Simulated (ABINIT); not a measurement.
CaC2:

```
CELL_PARAMETERS angstrom
-1.93430 1.93430 3.20211
1.93430 -1.93430 3.20211
1.93430 1.93430 -3.20211
ATOMIC_POSITIONS crystal
Ca 0.00000 0.00000 0.00000
C 0.40211 0.40211 0.00000
C 0.59789 0.59789 0.00000
```

The cell comes from a database or a generator and needn't be the stable form of this composition.

Base run:

```yaml
Program: ABINIT 10.8.3 (patched build)
Functional: PBE
Potentials_or_basis: PseudoDojo NC SR PBE v0.4.1 standard
Cutoff: 844 eV
k_mesh: 8 × 8 × 8
Occupations: fermi-dirac, width 0.05 eV
Spin: no spin polarisation
```

Its results: band gap on the k mesh 1.34 eV, indirect (least direct gap 2.38 eV); largest force 0.553 eV/Å.

Question: The run is repeated on the same cell with these changes: functional from PBE to LDA; potentials or basis from PseudoDojo NC SR PBE v0.4.1 standard to PseudoDojo NC SR LDA v0.4.1 standard. What comes out?

Answer: Band gap on the k mesh 1.18 eV, indirect (least direct gap 2.23 eV); largest force 0.337 eV/Å.

A k mesh can miss the band edges.

Wall-clock times with 3 atoms in the input: LDA single point, 64 s; PBE single point, 69 s. They ran on one thread of Arm Neoverse V1. Launch command: `abinit run.abi > log 2>&1`. This isn't a like-for-like benchmark. The hosts were shared, so the times are rough.
